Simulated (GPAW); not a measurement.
# Cu3Sn in GPAW: convergence with density grid spacing (A)

Input of the first run (density grid spacing (A) 0.24); the others differ in this setting and in those tied to it:

File run.py:

```python
from ase.dft.bandgap import bandgap
from ase.io import read, write
from ase.units import GPa
from gpaw import GPAW, PW

atoms = read('Cu3Sn.xyz')

calc = GPAW(mode=PW(600),
            h=0.24,
            xc='MGGA_X_R2SCAN+MGGA_C_R2SCAN',
            kpts={'size': (6, 6, 6), 'gamma': True},
            occupations={'name': 'fermi-dirac', 'width': 0.05},
            nbands=42,
            convergence={'density': 1e-05, 'energy': 1e-05},
            maxiter=100,
            txt='gpaw.txt')
atoms.calc = calc
energy = atoms.get_potential_energy()
forces = atoms.get_forces()
stress = atoms.get_stress()
calc.write('gs.gpw')
write('result.traj', atoms)
print(f'Energy: {energy:.6f} eV')
print('Forces (eV/A):')
print(forces.round(4))
print('Stress (GPa):', (stress / GPa).round(3))
print('Fermi level:', round(calc.get_fermi_level(), 4), 'eV')
print(f'Gap: {bandgap(calc)[0]:.4f} eV, direct: {bandgap(calc, direct=True)[0]:.4f} eV')
```

The input Cu3Sn.xyz:

```xyz
4
Lattice="0.0000000000 3.0830250000 3.0830250000 3.0830250000 0.0000000000 3.0830250000 3.0830250000 3.0830250000 0.0000000000" Properties=species:S:1:pos:R:3 pbc="T T T"
Sn     0.0000000000      0.0000000000      0.0000000000
Cu     1.5415125000      1.5415125000      1.5415125000
Cu     4.6245375000      4.6245375000      4.6245375000
Cu     3.0830250000      3.0830250000      3.0830250000
```

Potentials or basis: GPAW PAW data sets (gpaw-data 1.2.1), pw.

Launch:

```console
$ OMP_NUM_THREADS=1 python run.py
```

The cell comes from a database or a generator and needn't be the stable form of this composition.

Hardware: 1 thread of Intel(R) Xeon(R) 6975P-C (Granite Rapids), with other jobs on the host.

| density grid spacing (A) | energy less the tightest run, at zero smearing (meV/atom) | SCF cycles | CPU time (s) | peak memory (GiB) |
| --- | --- | --- | --- | --- |
| 0.24 | -0.73 | 13 | 28 | 0.33 |
| 0.2 | 0.25 | 13 | 48 | 0.35 |
| 0.17 | 0.16 | 13 | 80 | 0.36 |
| 0.15 | 0.10 | 13 | 79 | 0.38 |
| 0.13 | 0.05 | 13 | 140 | 0.43 |
| 0.11 | 0.02 | 13 | 170 | 0.49 |
| 0.09 | 0.00 | 13 | 400 | 0.66 |

Against the tightest run, the energy stays within 1 meV/atom from 0.24 on. The tightest run that finished is the yardstick and may itself not be fully converged.

Caveat, for the tightest run too: with these Cu and Au data sets, volumes or pressures lay over 1.5 % or 2 GPa off other programs in two to four cells of ten; the PAW data sets were made with another functional, which shifts forces and pressure a little.
